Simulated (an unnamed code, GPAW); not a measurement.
RbScS₂: PBE in single-zeta orbitals, run from Python

These are simulated results from GPAW 26.7.0, not measurements. The cell began as a measured structure and was relaxed with r2SCAN in plane waves (unnamed code). All runs are without spin polarisation.

The symmetry is R-3m (No. 166, trigonal); a = 3.851 Å, c = 22.752 Å in the conventional setting, 24.35 Å³ an atom. Rb has 6 S at 3.27 Å; Sc has 6 S at 2.62 Å; S has 3 Sc at 2.62 Å and 3 Rb at 3.27 Å.

The basis is minimal: single zeta, one radial function for each shell that the log's basis lists. It describes the filled bands fairly and the empty ones poorly.

The script, run.py:

```python
import json
from ase import Atoms
from gpaw import GPAW, PW, FermiDirac

atoms = Atoms(['Rb', 'Sc', 'S', 'S'],
              cell=[[1.925475, 1.111674, 7.584134], [-1.925475, 1.111674, 7.584134], [0.0, -2.223347, 7.584134]],
              scaled_positions=[[0.0, 0.0, 0.0], [0.5, 0.5, 0.5], [0.227777, 0.227777, 0.227777], [0.772223, 0.772223, 0.772223]],
              pbc=True)
calc = GPAW(mode='lcao', basis='sz(dzp)', h=0.2, xc='PBE', kpts={'size': (6, 6, 6), 'gamma': True},
            occupations=FermiDirac(0.02), maxiter=100, legacy_gpaw=True, txt='gpaw.txt')
atoms.calc = calc
res = {'energy': atoms.get_potential_energy(force_consistent=True)}
res['electrons'] = calc.get_number_of_electrons()
res['k'] = calc.get_ibz_k_points().tolist()
res['levels'] = [calc.get_eigenvalues(kpt=i).tolist() for i in range(len(res['k']))]
points = [[0.0, 0.0, 0.0], [0.5, 0.5, 0.5], [0.81901, 0.18099, 0.5], [0.5, -0.18099, 0.18099], [0.5, 0.0, 0.0], [0.340495, -0.340495, 0.0], [0.659505, 0.0, 0.340495], [0.5, 0.0, 0.5], [0.0, 0.5, 0.5]]
bands = calc.fixed_density(kpts=points, symmetry='off', txt='bands.txt')
res['points'] = [bands.get_eigenvalues(kpt=i).tolist() for i in range(len(points))]
json.dump(res, open('results.json', 'w'))
print('free energy (eV):', round(res['energy'], 5))
```

Command: `python run.py`.

The log gpaw.txt, trimmed of paths, versions and times, then the last line on the terminal. An iter line gives the energy in eV and the logarithms of the changes of orbitals (plane waves alone) and density (c: converged):

```
___ ___ ___ _ _ _
 |   |   |_  | | | |

 | | | | | . | | | |

 |__ |  _|___|_____|  26.7.0
 |___|_|

Input parameters:
  basis: sz(dzp)
  h: 0.2
  kpts: {gamma: True,
         size: (6, 6, 6)}
  maxiter: 100
  mode: lcao
  occupations: {fixmagmom: False,
                name: fermi-dirac,
                width: 0.02}
  xc: PBE

System changes: positions, numbers, cell, pbc, initial_charges, initial_magmoms

Initialize ...

species:
  Rb:
    name:    Rubidium
    Z:       37.0
    valence: 9
    core:    28
    charge:  0.0  # [|e|]
    compensation charges:
      type: gauss
      rc: 0.38  # [Å]
      lmax: 2
    cutoffs:
      filter: 2.43  # [Å]
      core: 1.99  # [Å]
    projectors
    | kind |    occ | energy [eV] | rcut [Å] |

    |------|--------|-------------|----------|

    |   4s |  2.000 |     -31.879 |    1.376 |

    |   5s |  1.000 |      -2.231 |    1.376 |

    |   4p |  6.000 |     -15.966 |    1.270 |

    |    p |        |      11.245 |    1.270 |

    |    d |        |       0.000 |    1.217 |

    LCAO basis set for Rb:
      Name: sz(dzp)
      Number of radial functions: 4
      Number of spherical harmonics: 8
        l=0, rc=4.6094 Bohr: 4s-sz confined orbital
        l=0, rc=13.4375 Bohr: 5s-sz confined orbital
        l=1, rc=5.6094 Bohr: 4p-sz confined orbital
        l=1, rc=16.0000 Bohr: 5p-sz confined orbital
      Number of RI-basis functions 0

  Sc:
    name:    Scandium
    Z:       21.0
    valence: 11
    core:    10
    charge:  0.0  # [|e|]
    compensation charges:
      type: gauss
      rc: 0.39  # [Å]
      lmax: 2
    cutoffs:
      filter: 2.14  # [Å]
      core: 1.08  # [Å]
    projectors
    | kind |    occ | energy [eV] | rcut [Å] |

    |------|--------|-------------|----------|

    |   3s |  2.000 |     -55.031 |    1.228 |

    |   4s |  2.000 |      -4.183 |    1.228 |

    |   3p |  6.000 |     -33.625 |    1.281 |

    |   4p |  0.000 |      -1.467 |    1.281 |

    |   3d |  1.000 |      -3.233 |    1.196 |

    |    d |        |      23.979 |    1.196 |

    LCAO basis set for Sc:
      Name: sz(dzp)
      Number of radial functions: 5
      Number of spherical harmonics: 13
        l=0, rc=3.6250 Bohr: 3s-sz confined orbital
        l=0, rc=10.2500 Bohr: 4s-sz confined orbital
        l=1, rc=4.1406 Bohr: 3p-sz confined orbital
        l=1, rc=13.3438 Bohr: 4p-sz confined orbital
        l=2, rc=7.4062 Bohr: 3d-sz confined orbital
      Number of RI-basis functions 0

  S:
    name:    Sulfur
    Z:       16.0
    valence: 6
    core:    10
    charge:  0.0  # [|e|]
    compensation charges:
      type: gauss
      rc: 0.24  # [Å]
      lmax: 2
    cutoffs:
      filter: 1.77  # [Å]
      core: 1.66  # [Å]
    projectors
    | kind |    occ | energy [eV] | rcut [Å] |

    |------|--------|-------------|----------|

    |   3s |  2.000 |     -17.254 |    0.974 |

    |   3p |  4.000 |      -7.008 |    0.979 |

    |    s |        |       9.957 |    0.974 |

    |    p |        |      20.203 |    0.979 |

    |    d |        |       0.000 |    0.900 |

    LCAO basis set for S:
      Name: sz(dzp)
      Number of radial functions: 2
      Number of spherical harmonics: 4
        l=0, rc=5.5156 Bohr: 3s-sz confined orbital
        l=1, rc=6.9375 Bohr: 3p-sz confined orbital
      Number of RI-basis functions 0

Reference energy: -123607.475339  # eV

Spin-paired calculation

Convergence criteria:
 Maximum [total energy] change in last 3 cyles: 0.0005 eV / valence electron
 Maximum integral of absolute [dens]ity change: 0.0001 electrons / valence electron
 Maximum integral of absolute [eigenst]ate change: 4e-08 eV^2 / valence electron
 Maximum number of scf [iter]ations: 100
 (Square brackets indicate name in SCF output, whereas a 'c' in
 the SCF output indicates the quantity has converged.)

Symmetries present (total): 4

  ( 1  0  0)  ( 0  1  0)  ( 0 -1  0)  (-1  0  0)
  ( 0  1  0)  ( 1  0  0)  (-1  0  0)  ( 0 -1  0)
  ( 0  0  1)  ( 0  0  1)  ( 0  0 -1)  ( 0  0 -1)

216 k-points: 6 x 6 x 6 Monkhorst-Pack grid + [1/12,1/12,1/12]
68 k-points in the irreducible part of the Brillouin zone
       k-points in crystal coordinates                weights
   0:     0.00000000    0.00000000    0.00000000          1/216
   1:     0.00000000    0.00000000    0.16666667          2/216
   2:     0.00000000    0.00000000    0.33333333          2/216
   3:     0.00000000    0.00000000    0.50000000          1/216
   4:     0.16666667   -0.16666667    0.00000000          2/216
   5:     0.16666667   -0.16666667    0.16666667          4/216
   6:     0.16666667   -0.16666667    0.33333333          4/216
   7:     0.16666667   -0.16666667    0.50000000          2/216
   8:     0.16666667    0.00000000   -0.33333333          4/216
   9:     0.16666667    0.00000000   -0.16666667          4/216
          ...
  67:     0.50000000    0.50000000    0.50000000          1/216

Wave functions: LCAO
  Diagonalizer: Serial LAPACK
  Atomic Correction: dense with blas
  Data-type: complex

Occupation numbers: Fermi-Dirac:
  width: 0.0200  # eV

Eigensolver
   LCAO using direct dense diagonalizer

Densities:
  Coarse grid: 16*16*16 grid
  Fine grid: 32*32*32 grid
  Total Charge: 0.000000

Density mixing:
  Method: separate
  Backend: msr1
  Linear mixing parameter: 0.05
  old densities: 10
  Width of damping distribution: 1.1
  Damping of long wavelength oscillations: 20

Hamiltonian:
  XC and Coulomb potentials evaluated on a 32*32*32 grid
  Using the PBE Exchange-Correlation functional
  Interpolation: tri-quintic (5. degree polynomial)
  Poisson solver: FastPoissonSolver using
    Stencil: 12*3+1=37 point O(h^6) finite-difference Laplacian
    FFT axes: [np.int64(0), np.int64(1), np.int64(2)]
    FST axes: []

XC parameters: PBE with 2 nearest neighbor stencil

Total number of cores used: 1

Number of atoms: 4
Number of atomic orbitals: 29
Number of bands in calculation: 24
Number of valence electrons: 32
Bands to converge: occupied
Positions:
   0 Rb     0.000000    0.000000    0.000000    ( 0.0000,  0.0000,  0.0000)
   1 Sc     0.000000    0.000001   11.376201    ( 0.0000,  0.0000,  0.0000)
   2 S     -0.000000    0.000000    5.182474    ( 0.0000,  0.0000,  0.0000)
   3 S      0.000000    0.000001   17.569928    ( 0.0000,  0.0000,  0.0000)

Unit cell:
           periodic     x           y           z      points  spacing
  1. axis:    yes    1.925475    1.111674    7.584134    16     0.2062
  2. axis:    yes   -1.925475    1.111674    7.584134    16     0.2062
  3. axis:    yes    0.000000   -2.223347    7.584134    16     0.2062

  Lengths:   7.903313   7.903313   7.903313
  Angles:   28.201636  28.201636  28.201633

Effective grid spacing dv^(1/3) = 0.2876

iter:   1    -9.885671        c
iter:   2    -9.768639        c -1.28
iter:   3    -9.253032        c -1.31
iter:   4    -9.257193        c -1.83
iter:   5    -9.256448c       c -2.28
iter:   6    -9.255071c       c -2.60
iter:   7    -9.255004c       c -3.15
iter:   8    -9.255000c       c -3.86
iter:   9    -9.255000c       c -4.48c

Converged after 9 iterations.

Energy contributions relative to reference atoms: (reference = -123607.475339)

Kinetic:         -6.856437
Potential:       +9.711516
External:        +0.000000
XC:             -17.905525
Entropy (-ST):   -0.000000
Local:           +5.795447
SIC:             +0.000000
--------------------------
Free energy:     -9.255000
Extrapolated:    -9.255000

Showing only first 2 kpts
 Kpt  Band  Eigenvalues  Occupancy
  0    14      4.84372    2.00000
  0    15      4.84372    2.00000
  0    16      7.11482    0.00000
  0    17      7.11490    0.00000

  1    14      4.19600    2.00000
  1    15      4.44197    2.00000
  1    16      7.16373    0.00000
  1    17      7.47896    0.00000

Fermi level: 5.29095

Gap: 2.007 eV
Transition (v -> c):
  (s=0, k=0, n=15, [0.00, 0.00, 0.00]) -> (s=0, k=51, n=16, [0.50, 0.00, 0.50])
Direct/indirect transitions are different
Direct gap: 2.271 eV
Transition at: (s=0, k=0, n=15, [0.00, 0.00, 0.00])

free energy (eV): -9.255
```

The gap in the log is over the mesh alone; results.json adds the listed points. PBE in single-zeta orbitals gives a gap of 2.01 eV. On the same cell, plane-wave PBE (unnamed code, 8×8×8 k points and the special points) gives a gap of 1.76 eV and r2SCAN a gap of 2.13 eV; on shared hosts these took about 8.5 and 23 core-seconds on the 4-atom cell. Semilocal gaps usually lie below measured ones.
